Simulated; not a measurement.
# ZrVF6: a trial structure relaxed

Aim: relax ZrVF6 from this start, structure reported for this formula (Fm-3m, No. 225), and see where it ends.

Computed with an electronic-structure code (DFT PBE, scalar-relativistic, plane waves, PAW, unless a step's input says otherwise).

### 1 The structure to begin with

Symmetry: Fm-3m, No. 225, cubic system. The conventional cell has a = 8.121 Å, b = 8.121 Å, c = 8.121 Å, α = 90.00°, β = 90.00°, γ = 90.00°. Zr (site symmetry m-3m) is surrounded by 6 F at 2.00 Å. V (site symmetry m-3m) has 6 F at 2.06 Å as nearest neighbours. F (site symmetry 4mm) is surrounded by 1 Zr at 2.00 Å and 1 V at 2.06 Å.

Structure file:

```
Zr V F
1.0
     0.00000    4.06050    4.06050
     4.06050    0.00000    4.06050
     4.06050    4.06050    0.00000
Zr V F
1 1 6
Direct
  0.00000 0.00000 0.00000
  0.50000 0.50000 0.50000
  0.24575 0.75425 0.24575
  0.24575 0.75425 0.75425
  0.75425 0.24575 0.75425
  0.75425 0.24575 0.24575
  0.24575 0.24575 0.75425
  0.75425 0.75425 0.24575
```

### 2 A first look at the start

Contents of input.yaml:

```yaml
crystal:
  lattice:
    - [0.0, 4.0605, 4.0605]
    - [4.0605, 0.0, 4.0605]
    - [4.0605, 4.0605, 0.0]
  atoms:
    - { symbol: Zr, position: [0.0, 0.0, 0.0] }
    - { symbol: V, position: [0.5, 0.5, 0.5], spin: 2.0 }
    - { symbol: F, position: [0.24575, 0.75425, 0.24575] }
    - { symbol: F, position: [0.24575, 0.75425, 0.75425] }
    - { symbol: F, position: [0.75425, 0.24575, 0.75425] }
    - { symbol: F, position: [0.75425, 0.24575, 0.24575] }
    - { symbol: F, position: [0.24575, 0.24575, 0.75425] }
    - { symbol: F, position: [0.75425, 0.75425, 0.24575] }
basis:
  ecutwfc: 420
kpoints:
  mp_grid: { grid: [4, 4, 4] }
hamiltonian:
  xc: pbe
scf:
  occupations: { method: gaussian, width: 0.1 }
  lower_state_search: "off"
output:
  forces: true
  stress: true
  eigenvalues: true
  populations: true
magnetization:
  spin_polarized: true
```

The run is started by

```sh
dft run input.yaml --threads 1 --pin off --max-ram 2560MiB --backend cpu --events-out ev --progress --plain --runs-dir out
```

Output (excerpt; [...] marks lines left out):

```text
Warning: RAYON_NUM_THREADS=1 ignored (pool sized by the plan → 1); use --threads N
[...]
Pseudopotentials: kind: paw
Pseudopotential: Zr, paw, valence charge 12, recommended cutoff 420 eV (normal), Zr.paw
Pseudopotential: V, paw, valence charge 13, recommended cutoff 420 eV (normal), V.paw
Pseudopotential: F, paw, valence charge 7, recommended cutoff 420 eV (normal), F.paw
Functional definition: PBE
[...]
Crystal: 8 atoms, lattice volume = 133.896 Å³
Basis set: ecut = 420 eV, 2685 PW (Γ), exchange–correlation on 80×80×80 points (8 copies of the dense FFT grid, shifted against one another)
Bands: 43, of which v1, the nominal top of the filled ones, is band 34 counted from 1 (33 counted from 0)
Symmetry: 48 space group operations
[...]
  atom   6  F      0.68804927    -0.00000000     0.00000000
  atom   7  F      0.00000000     0.00000000     0.68804927
  atom   8  F      0.00000000    -0.00000000    -0.68804927
[...]
--- Stress (GPa, compression-positive) ---
        3.681078       0.000000       0.000000
        0.000000       3.681078       0.000000
       -0.000000      -0.000000       3.681078
  P = ⅓ Tr σ = 3.6811 GPa (36.811 kbar)
--- Band table (eV; the first three rows and the last of 16) ---
[...]
--- Löwdin populations: 8 sites ---
  site symbol       q [e]    m [muB]
     0     Zr     10.2571     0.1197
     1      V     11.7735     2.8442
     2      F      7.4633     0.0035
     3      F      7.4633     0.0035
     4      F      7.4633     0.0035
     5      F      7.4633     0.0035
     6      F      7.4633     0.0035
     7      F      7.4633     0.0035
  spilling = 0.002832 (of n_electrons = 67.000000)
```

Run time: 10 s. Hardware: 1 thread of Arm Neoverse V1, shared host; peak memory 0.42 GiB.

Per atom:

| atom | moment in the atom's sphere (μB) | Löwdin electrons |
| --- | --- | --- |
| Zr1 | 0.05 | 10.26 |
| V2 | 2.18 | 11.77 |
| F3 | 0.01 | 7.46 |
| F4 | 0.01 | 7.46 |
| F5 | 0.01 | 7.46 |
| F6 | 0.01 | 7.46 |
| F7 | 0.01 | 7.46 |
| F8 | 0.01 | 7.46 |

The Löwdin counts miss 0.19 of the 67 electrons, which the atomic orbitals do not span, so they are no charges.

From the probe: pressure 3.7 GPa, largest force 0.69 eV/Å, gap on this mesh 1.36 eV. Stress or forces are large, so a loose relaxation on a coarse mesh comes first.

### 3 Coarse relaxation

Changes to input.yaml since step 2:

```diff
@@ -7,3 +7,3 @@
     - { symbol: Zr, position: [0.0, 0.0, 0.0] }
-    - { symbol: V, position: [0.5, 0.5, 0.5], spin: 2.0 }
+    - { symbol: V, position: [0.5, 0.5, 0.5], spin: 2.4 }
     - { symbol: F, position: [0.24575, 0.75425, 0.24575] }
@@ -30 +30,6 @@
   spin_polarized: true
+relax:
+  adjacent_minimum: "off"
+  f_tol: 0.04
+  max_steps: 70
+  cell: { stress_tol: 0.4 }
```

The run is started by

```sh
dft run input.yaml --threads 1 --pin off --max-ram 2560MiB --backend cpu --events-out ev --progress --plain --runs-dir out
```

Output:

```text
Warning: RAYON_NUM_THREADS=1 ignored (pool sized by the plan → 1); use --threads N
Engine: dft, aarch64-unknown-linux-gnu
[... 5 set-up lines as earlier in the session ...]
  parameter kappa = 0.804
  parameter beta = 0.06672455060314922
  exchange = pbe_x(kappa = kappa, mu = beta*pi^2/3)
  correlation = pbe_c(beta = beta)
Crystal: 8 atoms, lattice volume = 133.896 Å³
Basis set: ecut = 420 eV, 2685 PW (Γ), exchange–correlation on 80×80×80 points (8 copies of the dense FFT grid, shifted against one another)
Bands: 43, of which v1, the nominal top of the filled ones, is band 34 counted from 1 (33 counted from 0)
[... 1 set-up line as earlier in the session ...]
Space group: Fm-3m (ITA 225), of the structure as read, at distance tolerance 5.1e-5 Å
Magnetic group: BNS 225.116 (UNI 1618), of the structure as read, at distance tolerance 5.1e-5 Å
k-points: 8 of 64
Non-local potential: Zr, projectors of the file, l = 0: 3, l = 1: 2, l = 2: 2, l = 3: 2
Non-local potential: V, projectors of the file, l = 0: 3, l = 1: 2, l = 2: 3, l = 3: 1
Non-local potential: F, projectors of the file, l = 0: 2, l = 1: 2, l = 2: 1
PAW form: soft (Blöchl's): semilocal exchange-correlation on the pseudo side does not see the compensation charge
PAW one-centre angular grid: Zr, 590 points (default); XC on 64 Gauss nodes
PAW one-centre angular grid: V, 590 points (default); XC on 64 Gauss nodes
PAW one-centre angular grid: F, 110 points (default); XC on 64 Gauss nodes
Initial density: superposition of atomic densities (chi_scale 0.1, normalization cell, long waves kept (reshape's long-wave potential 0.01 eV rms))
Starting moments: Σ|m| = 2.4 μB on 1 of 8 sites
Initial wavefunctions: pseudopotential atomic-orbital guess
Functional: x = pbe(κ = 0.804, μ = 0.2195149727645171), c = pbe(β = 0.06672455060314922)
SCF iter   1: F=—  HF=-11964.681231 eV  |F-HF|=—  |Δ(HF+E_count)|=         —  Δρ=1.09e-1 (↑1.09e-1 ↓8.98e-2)  dr2=6.06e1  dr2_m=4.04e-1  M=3.000 μB ∫|m|=3.227 μB  β_m=1.00  ethr=3.10e-3  ⟨swp⟩=5.4  Hψ=2463  notcnv=0  defer=9
preconditioner: auto → none  [metal: Δε(μ)=0.026 eV  Ē_g=11.040 eV  σ=0.100 eV  W_gap=0.14  n_scr=26 (ndim 8)  ℏωp=22.9 eV  f_vac=0.214  D(μ)=2.48/eV (n_scr^D=14)  sad-step TF]
SCF iter   2: F=—  HF=-11956.987209 eV  |F-HF|=—  |Δ(HF+E_count)|=    7.69e0  Δρ=3.47e-2 (↑3.47e-2 ↓1.81e-2)  dr2=3.93e0  dr2_m=2.81e-1  M=3.000 μB ∫|m|=3.099 μB  β_m=1.00  ethr=3.10e-3  ⟨swp⟩=3.0  Hψ=1584  notcnv=0  defer=45
preconditioner: auto → Resta (q_TF=auto, 2.431 Å⁻¹)  ε∞=4.1  [insulator: Δε(μ)=1.040 eV  Ē_g=12.968 eV  σ=0.100 eV  W_gap=1.00  n_scr=26 (ndim 8)  ℏωp=22.9 eV  f_vac=0.212  D(μ)=0.00/eV (n_scr^D=0)  ε∞_Penn≈4.1]
spin=Collinear: Resta preconditioning applied to the charge; magnetization (m = ρ↑ − ρ↓) channel mixes plain (no charge-response kernel on spin).
SCF iter   3: F=—  HF=-11956.467787 eV  |F-HF|=—  |Δ(HF+E_count)|=   5.19e-1  Δρ=1.81e-2 (↑1.81e-2 ↓1.30e-2)  dr2=1.82e0  dr2_m=2.04e-2  M=3.000 μB ∫|m|=3.090 μB  β_m=1.00  ethr=3.10e-3  ⟨swp⟩=2.0  Hψ=871  notcnv=0  defer=45
SCF iter   4: F=—  HF=-11955.999563 eV  |F-HF|=—  |Δ(HF+E_count)|=   4.68e-1  Δρ=1.06e-2 (↑1.06e-2 ↓4.86e-3)  dr2=1.97e-1  dr2_m=2.00e-2  M=3.000 μB ∫|m|=3.070 μB  β_m=0.30  ethr=2.72e-3  ⟨swp⟩=2.9  Hψ=1539  notcnv=0  defer=39
Mixer restart at iter 4: flushing history
spin-set hold released at iteration 4 (site moments contracting): the magnetisation degrees of freedom join the quasi-Newton model from the next iteration; the mixer history was flushed
SCF iter   5: F=—  HF=-11956.039780 eV  |F-HF|=—  |Δ(HF+E_count)|=   4.02e-2  Δρ=6.31e-3 (↑6.31e-3 ↓3.33e-3)  dr2=1.03e-1  dr2_m=6.16e-3  M=3.000 μB ∫|m|=3.072 μB  β_m=0.58  ethr=2.94e-4  ⟨swp⟩=2.0  Hψ=866  notcnv=0  defer=41
SCF iter   6: F=—  HF=-11956.094827 eV  |F-HF|=—  |Δ(HF+E_count)|=   5.50e-2  Δρ=2.45e-3 (↑2.45e-3 ↓1.16e-3)  dr2=2.34e-2  dr2_m=1.01e-3  M=3.000 μB ∫|m|=3.071 μB  β_m=0.63  ethr=1.54e-4  ⟨swp⟩=2.0  Hψ=744  notcnv=0  defer=41
SCF iter   7: F=—  HF=-11956.102120 eV  |F-HF|=—  |Δ(HF+E_count)|=   7.29e-3  Δρ=5.60e-4 (↑5.60e-4 ↓4.87e-4)  dr2=3.50e-3  dr2_m=3.04e-5  M=3.000 μB ∫|m|=3.071 μB  β_m=0.81  ethr=3.49e-5  ⟨swp⟩=2.0  Hψ=1022  notcnv=0  defer=41
SCF iter   8: F=—  HF=-11956.106271 eV  |F-HF|=—  |Δ(HF+E_count)|=   4.15e-3  Δρ=2.38e-4 (↑2.38e-4 ↓2.23e-4)  dr2=2.28e-4  dr2_m=8.60e-7  M=3.000 μB ∫|m|=3.071 μB  β_m=0.81  ethr=5.22e-6  ⟨swp⟩=2.0  Hψ=997  notcnv=0  defer=41
SCF iter   9: F=—  HF=-11956.106399 eV  |F-HF|=—  |Δ(HF+E_count)|=   1.28e-4  Δρ=1.46e-4 (↑1.46e-4 ↓1.45e-4)  dr2=7.56e-5  dr2_m=6.10e-7  M=3.000 μB ∫|m|=3.072 μB  β_m=0.71  ethr=3.41e-7  ⟨swp⟩=2.0  Hψ=1049  notcnv=0  defer=41
SCF iter  10: F=—  HF=-11956.106113 eV  |F-HF|=—  |Δ(HF+E_count)|=   2.86e-4  Δρ=2.41e-5 (↑2.41e-5 ↓2.24e-5)  dr2=3.56e-6  dr2_m=8.90e-8  M=3.000 μB ∫|m|=3.071 μB  β_m=0.85  ethr=1.13e-7  ⟨swp⟩=2.0  Hψ=981  notcnv=0  defer=41
SCF iter  11: F=—  HF=-11956.106103 eV  |F-HF|=—  |Δ(HF+E_count)|=   1.00e-5  Δρ=4.50e-6 (↑4.00e-6 ↓4.50e-6)  dr2=1.11e-7  dr2_m=1.02e-9  M=3.000 μB ∫|m|=3.072 μB  β_m=0.87  ethr=5.31e-9  ⟨swp⟩=2.2  Hψ=992  notcnv=0  defer=41
SCF iter  12: F=-11956.106102 eV  HF=-11956.106102 eV  |F-HF|=9.33e-9  |Δ(HF+E_count)|=   3.90e-7  Δρ=2.97e-6 (↑2.97e-6 ↓8.86e-7)  dr2=1.69e-8  dr2_m=2.55e-9  M=3.000 μB ∫|m|=3.072 μB  ethr=1.49e-10  ⟨swp⟩=10.7  Hψ=2698  notcnv=0
SCF 1 converged in 12 iterations: F = -11956.106102 eV  dr2 = 1.69e-8
relax step   1: F+E_penalty+E_count = -11956.10610221 eV  Δ(F+E_penalty+E_count) = +0.000e0 eV  max|allowed force component| = 6.880e-1 eV/Å  Δτ_max = 0.0000 Å  P = +3.681 GPa  Ω = 133.896 Å³  (12 SCF iters, dr2 threshold 1.00e-7 eV, accepted)
[... 21 lines left out ...]
relax step   2: F+E_penalty+E_count = -11956.16844504 eV  Δ(F+E_penalty+E_count) = -6.234e-2 eV  max|allowed force component| = 6.870e-2 eV/Å  Δτ_max = 0.0163 Å  P = -0.001 GPa  Ω = 137.269 Å³  energy of the carried Pulay correction = -1.140e-2 eV  (9 SCF iters, dr2 threshold 8.00e-7 eV, accepted)
[... 9 lines left out ...]
relax step   3: F+E_penalty+E_count = -11956.16911470 eV  Δ(F+E_penalty+E_count) = -6.697e-4 eV  max|allowed force component| = 2.444e-2 eV/Å  Δτ_max = 0.0020 Å  P = -0.083 GPa  Ω = 137.239 Å³  energy of the carried Pulay correction = -1.130e-2 eV  (4 SCF iters, dr2 threshold 2.95e-7 eV, accepted)
[... 12 lines left out ...]
relax step   4: F+E_penalty+E_count = -11956.18241365 eV  Δ(F+E_penalty+E_count) = -1.330e-2 eV  max|allowed force component| = 2.371e-2 eV/Å  Δτ_max = 0.0000 Å  P = +0.113 GPa  Ω = 137.239 Å³  stress off target by 1.13e-1 GPa  SCF on the basis re-selected at this cell (its energy is not comparable with the rows above)  (6 SCF iters)
basis re-selected at this cell: Δ(F+E_penalty+E_count) = -1.330e-2 eV, ΔP = +0.196 GPa vs the last step (what re-selecting the basis moved, of the pressure what is left beyond the Pulay correction that the steps carried, after the strain that the cell walked since its last selection, with what the two solves' SCF thresholds leave and, on support functions, any second-order correction that the steps lacked; it is no measure of the basis error at this ecutwfc). This SCF's stress stands 1.13e-1 GPa from its target on what of the cell is left free (relax.cell.stress_tol is 4.00e-1 GPa) and its largest allowed force component is 2.37e-2 eV/Å (relax.f_tol is 4.00e-2 eV/Å): within both
SCF converged after 6 iterations
an eigenvalue changed by more than its tolerance at an iteration that met the thresholds in force, so the SCF went on 1 time: the last check found none over its tolerance
Magnetization: 3.0000 μB (35.0000 up, 32.0000 down)
Absolute magnetization: 3.0749 μB (∫|ρ↑−ρ↓|, with the PAW one-centre terms)
Spin contamination: 0.0040 ħ² per cell (⟨S²⟩ above its minimum at these occupations)
Per-site moments (μB) at R_I (Å): [(0.06247224323214082, 0.8376370365971075), (2.164012773451075, 0.8511441330520422), (0.006620603207728511, 0.8376370365971075), (0.006620603207728559, 0.8376370365971075), (0.006620603207728528, 0.8376370365971075), (0.006620603207728551, 0.8376370365971075), (0.0066206032077287084, 0.8376370365971075), (0.006620603207728687, 0.8376370365971075)]
Free energy (F): -11956.182414 eV
Harris-Foulkes:  -11956.182414 eV  (|F-HF|=9.91e-10)
Internal energy: -11956.182414 eV  (E = F + TS)
E sigma→0 (E₀):  -11956.182414 eV
Fermi energy:    5.903666 eV
--- Per-component energies (eV) ---
  E_band       = -831.854710
  E_kinetic    = 1903.505963
  E_local      = -7406.945188  (includes V_loc(G=0)·N_el)
  E_nonlocal   = 477.203088
  E_hartree    = 2919.101354
  E_xc         = -767.815931
  E_vxc        = -965.384833  (∫ρ·V_xc dr)
  E_paw        = -5273.012914  (= ΣΔE_a)
  E_vpaw       = -678.449564  (= ΣTr[D̂ρ^β])
  E_aug_tail   = 0.012765  (compensation charges beyond the density's cutoff)
  E_ewald      = -3808.231551
  E_smearing   = -0.000000  (= −TS)
  E_closure    = 0.000000  (closes the sum)
  Σ components = -11956.182414   (vs F -11956.182414, Δ=0.00e0)
--- Forces (eV/Å), atoms counted from 1 ---
  atom   1  Zr    -0.00000000    -0.00000000     0.00000000
  atom   2  V      0.00000000    -0.00000000     0.00000000
  atom   3  F      0.00000000     0.02370936     0.00000000
  atom   4  F     -0.02370936    -0.00000000    -0.00000000
  atom   5  F     -0.00000000    -0.02370936    -0.00000000
  atom   6  F      0.02370936     0.00000000     0.00000000
  atom   7  F      0.00000000     0.00000000     0.02370936
  atom   8  F     -0.00000000    -0.00000000    -0.02370936
  max |Σ_I F_I| component: 1.82e-17 eV/Å
--- Stress (GPa, compression-positive) ---
        0.112979      -0.000000      -0.000000
       -0.000000       0.112979      -0.000000
       -0.000000      -0.000000       0.112979
  P = ⅓ Tr σ = 0.1130 GPa (1.130 kbar)
--- Band table (eV; the first three rows and the last of 16) ---
  k-point 0 ↑: bands = ["-59.6751", "-46.2395", "-33.6012", "-33.6012", "-33.6012", "-24.7703", "-24.7703", "-24.7703", "-20.2616", "-20.0721", "-20.0721", "-19.2410", "-19.2410", "-19.2410", "-3.4537", "-3.4181", "-3.4181", "-2.4903", "-2.4903", "-2.4903", "-1.9311", "-1.9311", "-1.9311", "-0.8620", "-0.8620", "-0.8620", "-0.8425", "-0.8425", "-0.8425", "-0.3015", "-0.3015", "-0.3015", "4.8794", "4.8794", "4.8794", "6.9338", "6.9338", "7.0354", "7.0354", "7.0354", "7.3783", "11.0733", "11.0733"]
[... 3 lines left out ...]
--- Relaxed structure (3 steps of the walk, 3 accepted, 1 SCFs on fresh bases) ---
  F+E_penalty+E_count = -11956.18241365 eV   max|allowed force component| = 2.371e-2 eV/Å   (the final SCF, on the basis selected at the relaxed cell)
  cell:  # Å, volume = 137.2392 Å³
    - [1.019074406579118e-34, 4.0940149567252115, 4.0940149567252115]
    - [4.0940149567252115, 7.961518801399361e-36, 4.0940149567252115]
    - [4.0940149567252115, 4.0940149567252115, 2.7069163924757825e-35]
  atoms:
    - { symbol: Zr, position: [-2.4698608780915965e-19, 4.6727097693625033e-20, 6.00776970346606e-20] }
    - { symbol: V, position: [0.5, 0.5, 0.5] }
    - { symbol: F, position: [0.24800046674227472, 0.7519995332577253, 0.24800046674227472] }
    - { symbol: F, position: [0.24800046674227472, 0.7519995332577253, 0.7519995332577252] }
    - { symbol: F, position: [0.7519995332577253, 0.24800046674227472, 0.7519995332577252] }
    - { symbol: F, position: [0.7519995332577253, 0.24800046674227472, 0.24800046674227472] }
    - { symbol: F, position: [0.24800046674227472, 0.24800046674227472, 0.7519995332577253] }
    - { symbol: F, position: [0.7519995332577253, 0.7519995332577253, 0.24800046674227472] }
--- Löwdin populations: 8 sites ---
  site symbol       q [e]    m [muB]
     0     Zr     10.2302     0.1497
     1      V     11.7567     2.8169
     2      F      7.4708     0.0029
     3      F      7.4708     0.0029
     4      F      7.4708     0.0029
     5      F      7.4708     0.0029
     6      F      7.4708     0.0029
     7      F      7.4708     0.0029
  spilling = 0.002808 (of n_electrons = 67.000000)
```

Wall time 34 s (1 thread of Arm Neoverse V1, shared host); peak memory 0.44 GiB.

Step by step:

| step | energy from step 1 (eV/cell) | largest force component (eV/Å) | pressure (GPa) | volume (Å³) |
| --- | --- | --- | --- | --- |
| 1 | 0.0000 | 0.6880 | 3.68 | 133.90 |
| 2 | -0.0623 | 0.0687 | 0.00 | 137.27 |
| 3 | -0.0630 | 0.0244 | -0.08 | 137.24 |
| 4 | -0.0763 | 0.0237 | 0.11 | 137.24 |

Step 1 is the start. Step 4 repeats the geometry before it on a plane-wave basis chosen anew for that cell, so its energy need not be comparable with the rows above.

Lengths and angles in the start's conventional setting:

|  | before | after | change |
| --- | --- | --- | --- |
| a (Å) | 8.121 | 8.188 | +0.8 % |
| b (Å) | 8.121 | 8.188 | +0.8 % |
| c (Å) | 8.121 | 8.188 | +0.8 % |
| volume (Å³/atom) | 16.74 | 17.15 | +2.5 % |
| shortest distance (Å) | 1.996 | 2.031 | +1.7 % |
| space group (0.01 Å) | Fm-3m | Fm-3m | same |

The run keeps the 48 symmetry operations of the start, so it could not have lowered the symmetry.

Per atom:

```csv
atom,moment in the atom's sphere (μB),Löwdin electrons
Zr1,0.06,10.23
V2,2.16,11.76
F3,0.01,7.47
F4,0.01,7.47
F5,0.01,7.47
F6,0.01,7.47
F7,0.01,7.47
F8,0.01,7.47
```

The Löwdin counts miss 0.19 of the 67 electrons, which the atomic orbitals do not span, so they are no charges.

(Continued in part 2 of 3.)
